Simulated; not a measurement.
# GdTaO4 (P2/c): equation of state

An exercise on one series of results from a longer session: the logs are not shown, and one member is left open.

Method: DFT PBE+U (U_eff = 6 eV on Gd 4f), scalar-relativistic, plane waves, PAW.

2 further runs of the same task are left out: 2 that didn't finish.

### The system as given

It takes space group P2/c (No. 13, monoclinic). Conventional cell: a = 5.203 Å, b = 5.589 Å, c = 5.394 Å, α = 90.00°, β = 96.71°, γ = 90.00°. Gd (site symmetry 2) is surrounded by 8 O at 2.33 to 2.60 Å. Around Ta (site symmetry 2) lie 6 O at 1.88 to 2.22 Å. O (site symmetry 1) has 2 Ta at 2.00 to 2.22 Å and 2 Gd at 2.37 to 2.60 Å as nearest neighbours. O (site symmetry 1) is surrounded by 1 Ta at 1.88 Å and 2 Gd at 2.33 to 2.42 Å.

As a file:

```xyz
12
Lattice="5.1677 0.0000 0.6069 0.0000 5.5885 0.0000 0.0009 0.0000 5.3944" Properties=species:S:1:pos:R:3 pbc="T T T"
Gd    2.5841    1.3035    1.6520
Gd    2.5846    4.2851    4.3493
Ta    0.0002    3.8533    1.3486
Ta    0.0007    1.7353    4.0458
O     1.1770    3.1591    2.8100
O     3.9912    3.1591    0.4940
O     3.9917    2.4295    3.1913
O     1.1775    2.4295    5.5073
O     1.2789    5.0796    0.7186
O     3.8893    5.0796    2.5855
O     3.8898    0.5090    5.2827
O     1.2794    0.5090    3.4158
```

An earlier run at PBE+U (U_eff = 6 eV on Gd 4f) left this cell at 12.982 Å³/atom and 0.00 GPa (4×4×4 mesh).

Volume factors to run: 0.980, 1.020, 0.960, 1.040, 1.070, 1.100.

The first run:

Contents of input.yaml:

```yaml
crystal:
  lattice:
    - [5.1330341717, 0.0, 0.6027895795]
    - [0.0, 5.5510262811, 0.0]
    - [0.000940245, 0.0, 5.3582427636]
  atoms:
    - { symbol: Gd, position: [0.5, 0.2332385312, 0.25], spin: 7.56 }
    - { symbol: Gd, position: [0.5, 0.7667614688, 0.75], spin: 7.56 }
    - { symbol: Ta, position: [0.0, 0.6894956956, 0.25] }
    - { symbol: Ta, position: [0.0, 0.3105043044, 0.75] }
    - { symbol: O, position: [0.2276689484, 0.565275207, 0.4953028738] }
    - { symbol: O, position: [0.7723310516, 0.565275207, 0.0046971262] }
    - { symbol: O, position: [0.7723310516, 0.434724793, 0.5046971262] }
    - { symbol: O, position: [0.2276689484, 0.434724793, 0.9953028738] }
    - { symbol: O, position: [0.2474566134, 0.9089246979, 0.1053696076] }
    - { symbol: O, position: [0.7525433866, 0.9089246979, 0.3946303924] }
    - { symbol: O, position: [0.7525433866, 0.0910753021, 0.8946303924] }
    - { symbol: O, position: [0.2474566134, 0.0910753021, 0.6053696076] }
basis:
  ecutwfc: 420
  ecutrho_ratio: 4
kpoints:
  mp_grid: { grid: [4, 4, 4] }
hamiltonian:
  xc: pbe
  hubbard:
    sites:
      - { species: Gd, l: f, u_eff: 6.0, starting_ns: start.occupation_matrices }
    ns_hold: { iters: 6 }
scf:
  occupations: { method: gaussian, width: 0.05 }
  lower_state_search: "off"
output:
  forces: true
  stress: true
  eigenvalues: true
  populations: true
magnetization:
  spin_polarized: true
relax:
  f_tol: 0.01
  max_steps: 40
  cell: { stress_tol: 0.1, fix: [volume] }
```

start.occupation_matrices holds the open shells' occupation matrices from the neighbouring geometry.

Run with:

```sh
dft run input.yaml --threads 4 --pin off --max-ram 8192MiB --backend cpu --events-out ev --progress --plain --runs-dir out
```

Among the steps run: Scaling the volume by 0.980; Scaling the volume by 1.020; Scaling the volume by 0.960; Volume × 1.040; Volume × 1.070; Scaling the volume by 1.100.

One table of the session follows, with a row left open; its other results are not shown here.

It belongs to the step «The fit». 

```
volume (Å³/atom)  energy (meV/atom)  pressure (GPa)  gap (eV)
          12.463               9.64            6.23      4.08
          12.723               2.28            2.92      4.07
          12.982               0.00            0.00      4.07
          13.242               1.98           -2.43      4.07
          13.502               7.50           -4.33      4.10
          13.891                  ?               ?         ?
          14.281              36.87           -7.83      4.15
```

Q: Estimate the row for volume (Å³/atom) = 13.891 from the others.

Worked estimate for «energy (meV/atom)». A straight line through the neighbours (13.502, 7.50) and (14.281, 36.87) gives 7.50 + (36.87 − 7.50) × (13.891 − 13.502) / (14.281 − 13.502) = 22.17; a parabola fitted to 3 rows on both sides gives 19.76.

**Answer.** energy (meV/atom): 20.18; pressure (GPa): -6.04; gap (eV): 4.13. In «energy (meV/atom)» the line misses by +1.99 and the parabola by -0.42.

Limits of these values: Warnings in the runs' records: stability check not made.

Run times: 7 of the runs behind this (inputs of 12 atoms) needed 79 s to 3.8 min of wall time each (median 2.2 min), on 4 threads of Arm Neoverse V2. The hosts were shared, so the times are rough. The program was a development build.
